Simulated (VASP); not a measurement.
The system is CdAg.

```
CELL_PARAMETERS angstrom
3.33000 0.00000 0.00000
0.00000 3.33000 0.00000
0.00000 0.00000 3.33000
ATOMIC_POSITIONS crystal
Cd 0.50000 0.50000 0.50000
Ag 0.00000 0.00000 0.00000
```

| Item | Value |
| --- | --- |
| Program | VASP 6.6.1 |
| Task | single point |
| Functional | PBE |
| Potentials or basis | VASP PAW PBE potentials, release 64 (Cd, Ag) |
| Cutoff | 520 eV |
| k mesh | 8 × 8 × 8 |
| Occupations | fermi-dirac, width 0.05 eV |
| Spin | no spin polarisation |

On this cell: pressure 4.9 GPa; largest force zero by symmetry; band gap on the k mesh none (metal or under the smearing width).

The same run follows on a disturbed copy (atoms moved at random, drawn with an rms of 0.05 Å):

```
Cd Ag
1.0
     3.33000    0.00000    0.00000
     0.00000    3.33000    0.00000
     0.00000    0.00000    3.33000
Cd Ag
1 1
Direct
  0.49928 0.49577 0.49634
  0.98901 0.00826 0.00710
```

Problem. What does the disturbed cell give?

Solution. The energy (extrapolated to zero smearing) moves by +4.2 meV/atom; pressure 5.0 GPa; largest force 0.263 eV/Å; band gap on the k mesh none (metal or under the smearing width).

Forces in eV/Å, atoms in the order of the input:
```
Cd  -0.139  0.169  0.146
Ag   0.139 -0.169 -0.146
```

Stress tensor (GPa, compression positive):
```
 5.04 -0.10 -0.09
-0.10  5.02  0.11
-0.09  0.11  5.04
```

Time and hardware: of two timed runs behind this (PBE single point; inputs of 2 atoms), the shorter took 16 s of wall time and the longer 1.7 min, on one MPI rank of Intel Xeon Platinum 8488C (Sapphire Rapids). Launch command: `mpirun -np 1 vasp_std > vasp.out`. The hosts were shared with other jobs, which can slow a run.
